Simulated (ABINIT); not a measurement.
# NbC (Niobocarbide) (Fm-3m) in ABINIT: single point with PBE

Aim: the single point of NbC (Niobocarbide) with PBE.

Everything below comes from runs of ABINIT 10.8.3 (patched build). Logs are shortened: lines on timing, memory, paths and dates and some standing lists are left out, and cuts for length are marked. The log counts tension as positive stress, the text compression.

## Step 1: Starting point

The structure is cubic, space group Fm-3m (No. 225). The conventional cell has a = 4.469 Å, b = 4.469 Å, c = 4.469 Å, α = 90.00°, β = 90.00°, γ = 90.00°. Nb (site symmetry m-3m) has 6 C at 2.23 Å as nearest neighbours. C (site symmetry m-3m) has 6 Nb at 2.23 Å as nearest neighbours.

## Step 2: Single point, PBE

Contents of run.abi:

```
# Pseudopotentials
pp_dirpath "./"
pseudos "Nb.upf, C.upf"

# Structure
acell 3*1.0
rprim
     0.0000000000     4.2226875118     4.2226875118
     4.2226875118     0.0000000000     4.2226875118
     4.2226875118     4.2226875118     0.0000000000
ntypat 2
znucl 41 6
natom 2
typat 1 2
xred
     0.0000000000     0.0000000000     0.0000000000
     0.5000000000     0.5000000000     0.5000000000

# Plane-wave basis
ecut 952.398519 eV

# k points
kptopt 1
ngkpt 8 8 8
nshiftk 1
shiftk 0.0 0.0 0.0

# Exchange and correlation
ixc 11

# Bands and occupations
nband 13
occopt 3
tsmear 0.00183747

# SCF cycle
nstep 100
tolvrs 1.0e-10

# Output
iomode 3
prtwf 0
prtden 0
prteig 0
prtebands 0
enunit 2
```

Potentials or basis: PseudoDojo NC SR PBE v0.4.1 standard.

The run is started by

```
> mpirun --bind-to none -np 4 abinit run.abi > log 2>&1
```

run.abo:

```text
.Version 10.8.3 of ABINIT
 Symmetries : space group Fm -3 m (#225); Bravais cF (face-center cubic)
================================================================================
 Values of the parameters that define the memory need of the present run
     intxc =       0    ionmov =       0      iscf =       7    lmnmax =       6
     lnmax =       6     mgfft =      32  mpssoang =       3    mqgrid =    3001
     natom =       2  nloc_mem =       1    nspden =       1   nspinor =       1
    nsppol =       1      nsym =      48    n1xccc =    2501    ntypat =       2
    occopt =       3   xclevel =       2
       mpw =        1502          nfft =       32768          nkpt =          29
================================================================================
================================================================================

--------------------------------------------------------------------------------
------------- Echo of variables that govern the present computation ------------
--------------------------------------------------------------------------------
 -outvars: echo values of preprocessed input variables --------
            acell      1.0000000000E+00  1.0000000000E+00  1.0000000000E+00 Bohr
              amu      9.29063800E+01  1.20110000E+01
             ecut      3.50000000E+01 Hartree
           enunit           2
              ixc          11
         kptrlatt        8    0    0      0    8    0      0    0    8
          kptrlen      4.77742556E+01
            natom           2
            nband          13
            ngfft          32      32      32
             nkpt          29
            nstep         100
             nsym          48
           ntypat           2
           occopt           3
           prtden           0
        prtebands           0
           prteig           0
            prtwf           0
            rprim      0.0000000000E+00  4.2226875118E+00  4.2226875118E+00
                       4.2226875118E+00  0.0000000000E+00  4.2226875118E+00
                       4.2226875118E+00  4.2226875118E+00  0.0000000000E+00
          spgroup         225
           tolvrs      1.00000000E-10
           tsmear      1.83747000E-03 Hartree
            typat      1  2
           xangst      0.0000000000E+00  0.0000000000E+00  0.0000000000E+00
                       2.2345499985E+00  2.2345499985E+00  2.2345499985E+00
            xcart      0.0000000000E+00  0.0000000000E+00  0.0000000000E+00
                       4.2226875118E+00  4.2226875118E+00  4.2226875118E+00
             xred      0.0000000000E+00  0.0000000000E+00  0.0000000000E+00
                       5.0000000000E-01  5.0000000000E-01  5.0000000000E-01
            znucl       41.00000    6.00000

================================================================================

 chkinp: Checking input parameters for consistency.

================================================================================
== DATASET  1 ==================================================================

--- !DatasetInfo
iteration_state: {dtset: 1, }
dimensions: {natom: 2, nkpt: 29, mband: 13, nsppol: 1, nspinor: 1, nspden: 1, mpw: 1502, }
cutoff_energies: {ecut:  35.0, pawecutdg:  -1.0, }
electrons: {nelect:   1.70000000E+01, charge:   0.00000000E+00, occopt:   3.00000000E+00, tsmear:   1.83747000E-03, }
meta: {optdriver: 0, ionmov: 0, optcell: 0, iscf: 7, paral_kgb: 0, }
...

 Exchange-correlation functional for the present dataset will be:
  GGA: Perdew-Burke-Ernzerhof functional - ixc=11
  J.P.Perdew, K.Burke, M.Ernzerhof, PRL 77, 3865 (1996)

 Real(R)+Recip(G) space primitive vectors, cartesian coordinates (Bohr,Bohr^-1):
 R(1)=  0.0000000  4.2226875  4.2226875  G(1)= -0.1184080  0.1184080  0.1184080
 R(2)=  4.2226875  0.0000000  4.2226875  G(2)=  0.1184080 -0.1184080  0.1184080
 R(3)=  4.2226875  4.2226875  0.0000000  G(3)=  0.1184080  0.1184080 -0.1184080
 Unit cell volume ucvol=  1.5059024E+02 bohr^3
 Angles (23,13,12)=  6.00000000E+01  6.00000000E+01  6.00000000E+01 degrees

 getcut: wavevector=  0.0000  0.0000  0.0000  ngfft=  32  32  32
         ecut(hartree)=     35.000   => boxcut(ratio)=   2.01209

--- Pseudopotential description ------------------------------------------------
- pspini: atom type   1  psp file is ./Nb.upf
12 -101130 2 -1 1680                          pspcod,pspxc,lmax,lloc,mmax
     nproj     2     2     2

- pspini: atom type   2  psp file is ./C.upf
12 -101130 1 -1 1248                          pspcod,pspxc,lmax,lloc,mmax
     nproj     2     2     0

   3.40315009E+02                                ecore*ucvol(ha*bohr**3)
--------------------------------------------------------------------------------

================================================================================

--- !BeginCycle
iteration_state: {dtset: 1, }
solver: {iscf: 7, nstep: 100, nline: 4, wfoptalg: 0, }
tolerances: {tolvrs: 1.00E-10, }
...

     iter   Etot(hartree)      deltaE(h)  residm     vres2
 ETOT  1  -68.006601419547    -6.801E+01 1.674E-01 1.283E+03
 ETOT  2  -67.693463136346     3.131E-01 4.240E-02 2.493E+03
 ETOT  3  -68.347483445798    -6.540E-01 9.894E-03 5.871E+00
 ETOT  4  -68.348397116442    -9.137E-04 2.192E-03 2.617E+00
 ETOT  5  -68.347660684747     7.364E-04 4.722E-03 4.361E+00
 ETOT  6  -68.348786307285    -1.126E-03 7.959E-04 4.883E-01
 ETOT  7  -68.348926342198    -1.400E-04 3.203E-04 4.207E-03
 ETOT  8  -68.348927543413    -1.201E-06 1.130E-04 4.126E-06
 ETOT  9  -68.348927544211    -7.984E-10 9.312E-05 6.047E-07
 ETOT 10  -68.348927544364    -1.528E-10 3.622E-05 1.545E-08
 ETOT 11  -68.348927544366    -1.918E-12 4.121E-05 4.622E-12

 At SCF step   11       vres2   =  4.62E-12 < tolvrs=  1.00E-10 =>converged.

 Cartesian components of stress tensor (hartree/bohr^3)
  sigma(1 1)= -6.67508508E-05  sigma(3 2)=  0.00000000E+00
  sigma(2 2)= -6.67508508E-05  sigma(3 1)=  0.00000000E+00
  sigma(3 3)= -6.67508508E-05  sigma(2 1)=  0.00000000E+00

--- !ResultsGS
iteration_state: {dtset: 1, }
comment   : Summary of ground state results
lattice_vectors:
- [  0.0000000,   4.2226875,   4.2226875, ]
- [  4.2226875,   0.0000000,   4.2226875, ]
- [  4.2226875,   4.2226875,   0.0000000, ]
lattice_lengths: [   5.97178,    5.97178,    5.97178, ]
lattice_angles: [ 60.000,  60.000,  60.000, ] # degrees, (23, 13, 12)
lattice_volume:   1.5059024E+02
convergence: {deltae: -1.918E-12, res2:  4.622E-12, residm:  4.121E-05, diffor: null, }
etotal    :  -6.83489275E+01
entropy   :   0.00000000E+00
fermie    :   5.69568215E-01
cartesian_stress_tensor: # hartree/bohr^3
- [ -6.67508508E-05,   0.00000000E+00,   0.00000000E+00, ]
- [  0.00000000E+00,  -6.67508508E-05,   0.00000000E+00, ]
- [  0.00000000E+00,   0.00000000E+00,  -6.67508508E-05, ]
pressure_GPa:   1.9639E+00
xred      :
- [  0.0000E+00,   0.0000E+00,   0.0000E+00, Nb]
- [  5.0000E-01,   5.0000E-01,   5.0000E-01,  C]
cartesian_forces: # hartree/bohr
- [ -0.00000000E+00,  -0.00000000E+00,  -0.00000000E+00, ]
- [ -0.00000000E+00,  -0.00000000E+00,  -0.00000000E+00, ]
force_length_stats: {min:   0.00000000E+00, max:   0.00000000E+00, mean:   0.00000000E+00, }
...

 Integrated electronic density in atomic spheres:
 ------------------------------------------------
 Atom  Sphere_radius  Integrated_density
    1        2.00000          9.35007655
    2        2.00000          3.95876781
================================================================================

 ----iterations are completed or convergence reached----

 Mean square residual over all n,k,spin=   12.113E-08; max=  41.208E-06
 reduced coordinates (array xred) for    2 atoms
       0.000000000000      0.000000000000      0.000000000000
       0.500000000000      0.500000000000      0.500000000000
 rms dE/dt=  0.0000E+00; max dE/dt=  0.0000E+00; dE/dt below (all hartree)
    1       0.000000000000      0.000000000000      0.000000000000
    2       0.000000000000      0.000000000000      0.000000000000

 cartesian coordinates (angstrom) at end:
    1      0.00000000000000     0.00000000000000     0.00000000000000
    2      2.23454999849331     2.23454999849331     2.23454999849331

 cartesian forces (hartree/bohr) at end:
    1     -0.00000000000000    -0.00000000000000    -0.00000000000000
    2     -0.00000000000000    -0.00000000000000    -0.00000000000000
 frms,max,avg= 0.0000000E+00 0.0000000E+00   0.000E+00  0.000E+00  0.000E+00 h/b

 cartesian forces (eV/Angstrom) at end:
    1     -0.00000000000000    -0.00000000000000    -0.00000000000000
    2     -0.00000000000000    -0.00000000000000    -0.00000000000000
 frms,max,avg= 0.0000000E+00 0.0000000E+00   0.000E+00  0.000E+00  0.000E+00 e/A
 length scales=  1.000000000000  1.000000000000  1.000000000000 bohr
              =  0.529177210544  0.529177210544  0.529177210544 angstroms
 Fermi (or HOMO) energy (hartree) =   0.56957   Average Vxc (hartree)=  -0.49341
 Eigenvalues (hartree) for nkpt=  29  k points:
 kpt#   1, nband= 13, wtk=  0.00195, kpt=  0.0000  0.0000  0.0000 (reduced coord)
  -1.48413   -0.59194   -0.59194   -0.59194    0.07063    0.51648    0.51648    0.51648
   0.55668    0.55668    0.55668    0.57780    0.57780
      occupation numbers for kpt#   1
   2.00000    2.00000    2.00000    2.00000    2.00000    2.00000    2.00000    2.00000
   1.99820    1.99820    1.99820    0.02236    0.02236
 prteigrs : prtvol=0 or 1, do not print more k-points.

 Fermi (or HOMO) energy (eV) =  15.49874   Average Vxc (eV)= -13.42627
 Eigenvalues (   eV  ) for nkpt=  29  k points:
 kpt#   1, nband= 13, wtk=  0.00195, kpt=  0.0000  0.0000  0.0000 (reduced coord)
 -40.38512  -16.10751  -16.10751  -16.10751    1.92201   14.05407   14.05407   14.05407
  15.14803   15.14803   15.14803   15.72287   15.72287
 prteigrs : prtvol=0 or 1, do not print more k-points.

--- !EnergyTerms
iteration_state     : {dtset: 1, }
comment             : Components of total free energy in Hartree
kinetic             :  2.21325333676406E+01
hartree             :  7.35078720015626E+00
xc                  : -1.52212093341318E+01
Ewald energy        : -5.69265249351423E+01
psp_core            :  2.25987426262363E+00
local_psp           : -3.55500235515471E+01
non_local_psp       :  7.60587737574853E+00
internal            : -6.83486856146523E+01
'-kT*entropy'       : -2.41929713972189E-04
total_energy        : -6.83489275443662E+01
total_energy_eV     : -1.85986906690832E+03
band_energy         : -3.35908912823985E+00
...

 Cartesian components of stress tensor (hartree/bohr^3)
  sigma(1 1)= -6.67508508E-05  sigma(3 2)=  0.00000000E+00
  sigma(2 2)= -6.67508508E-05  sigma(3 1)=  0.00000000E+00
  sigma(3 3)= -6.67508508E-05  sigma(2 1)=  0.00000000E+00

-Cartesian components of stress tensor (GPa)         [Pressure=  1.9639E+00 GPa]
- sigma(1 1)= -1.96387783E+00  sigma(3 2)=  0.00000000E+00
- sigma(2 2)= -1.96387783E+00  sigma(3 1)=  0.00000000E+00
- sigma(3 3)= -1.96387783E+00  sigma(2 1)=  0.00000000E+00

== END DATASET(S) ==============================================================
================================================================================

 -outvars: echo values of variables after computation  --------
            acell      1.0000000000E+00  1.0000000000E+00  1.0000000000E+00 Bohr
           etotal     -6.8348927544E+01
            fcart     -0.0000000000E+00 -0.0000000000E+00 -0.0000000000E+00
                      -0.0000000000E+00 -0.0000000000E+00 -0.0000000000E+00
            rprim      0.0000000000E+00  4.2226875118E+00  4.2226875118E+00
                       4.2226875118E+00  0.0000000000E+00  4.2226875118E+00
                       4.2226875118E+00  4.2226875118E+00  0.0000000000E+00
           strten     -6.6750850764E-05 -6.6750850764E-05 -6.6750850764E-05
                       0.0000000000E+00  0.0000000000E+00  0.0000000000E+00
           xangst      0.0000000000E+00  0.0000000000E+00  0.0000000000E+00
                       2.2345499985E+00  2.2345499985E+00  2.2345499985E+00
             xred      0.0000000000E+00  0.0000000000E+00  0.0000000000E+00
                       5.0000000000E-01  5.0000000000E-01  5.0000000000E-01
 Calculation completed.
```

Run time: 5.6 s. Hardware: 4 MPI ranks of Arm Neoverse V2, shared host; peak memory 0.24 GiB.

What came out:

```
Free energy                                           : -1859.8691 eV
Band gap on the k mesh                                : none (metal or under the smearing width)
Valence electrons inside the program's atomic spheres : Nb 9.35; C 3.96
```

Caveat: the cutoff is too short for stress, so the log's stress isn't used.
